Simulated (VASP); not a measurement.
A run of VASP 6.6.1:

INCAR

```
PREC = Accurate
ENCUT = 520
EDIFF = 1E-7
ISMEAR = -1
SIGMA = 0.05
LREAL = F
LASPH = T
NELM = 100
ALGO = Normal
ISIF = 2
LWAVE = F
LCHARG = T
GGA = PE
LELF = T
LVHAR = T
NBANDS = 15
```

Contents of KPOINTS:

```
regular mesh
0
Gamma
  8 8 8
```

The input POSCAR:

```
Al2Pd
1.0
    0.0000000000      2.9495355677      2.9495355677
    2.9495355677      0.0000000000      2.9495355677
    2.9495355677      2.9495355677      0.0000000000
Pd Al
1 2
Direct
    0.0000000000      0.0000000000      0.0000000000
    0.7500000000      0.7500000000      0.7500000000
    0.2500000000      0.2500000000      0.2500000000
```

Potentials or basis: VASP PAW PBE potentials, release 64 (Pd, Al).

Launch:

```bash
$ cat potpaw_PBE.64/Pd/POTCAR potpaw_PBE.64/Al/POTCAR > POTCAR
$ mpirun -np 1 vasp_std > vasp.out
```

Hardware: 1 thread of AMD EPYC 9R45 (Zen 5), on a shared host.

Question: How long does it take, and how much memory?

Answer: Wall time 15 s on 1 thread of AMD EPYC 9R45 (Zen 5) (shared host), peak memory 0.14 GiB. Counts: scf iterations 13, k points 29.
